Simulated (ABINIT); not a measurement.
The system is GaN.

```
Ga N
1.0
     0.00000    2.13524    2.13524
     2.13524    0.00000    2.13524
     2.13524    2.13524    0.00000
Ga N
1 1
Direct
  0.00000 0.00000 0.00000
  0.50000 0.50000 0.50000
```

Measurements of this composition are mostly on another form, of space group No. 186.

| Item | Value |
| --- | --- |
| Program | ABINIT 10.8.3 (patched build) |
| Task | single point |
| Functional | PBE |
| Potentials or basis | JTH PAW PBE v2.0 |
| Cutoff | 707 eV |
| k mesh | 11 × 11 × 11 |
| Occupations | fermi-dirac, width 0.05 eV |
| Spin | no spin polarisation |

On this cell: pressure -0.1 GPa; largest force zero by symmetry; band gap on the k mesh 0.54 eV, indirect (least direct gap 2.37 eV).

The same run follows on a disturbed copy (atoms moved at random, drawn with an rms of 0.05 Å):

```
Ga N
1.0
     0.00000    2.13524    2.13524
     2.13524    0.00000    2.13524
     2.13524    2.13524    0.00000
Ga N
1 1
Cartesian
  0.0281 -0.0185 0.0077
  2.0992 2.1569 2.0944
```

**Question.** What does the disturbed cell give?

**Answer.** The energy moves by +4.1 meV/atom; pressure 0.9 GPa; largest force 0.186 eV/Å; band gap on the k mesh 0.55 eV, indirect (least direct gap 2.34 eV).

Forces in eV/Å, atoms in the order of the input:
```
Ga  -0.138  0.079 -0.097
N    0.138 -0.079  0.097
```

Stress tensor (GPa, compression positive):
```
 1.48 -0.01  0.04
-0.01  0.40 -0.01
 0.04 -0.01  0.71
```

Caveats: an odd mesh through Γ misses points on the zone boundary, where band edges often lie.

Cost: of two timed runs behind this (PBE single point; inputs of 2 atoms), the shorter took 24 s of wall time and the longer 4.5 min, on one thread of Arm Neoverse V1. Launch command: `abinit run.abi > log 2>&1`. The hosts were shared with other jobs, which can slow a run.
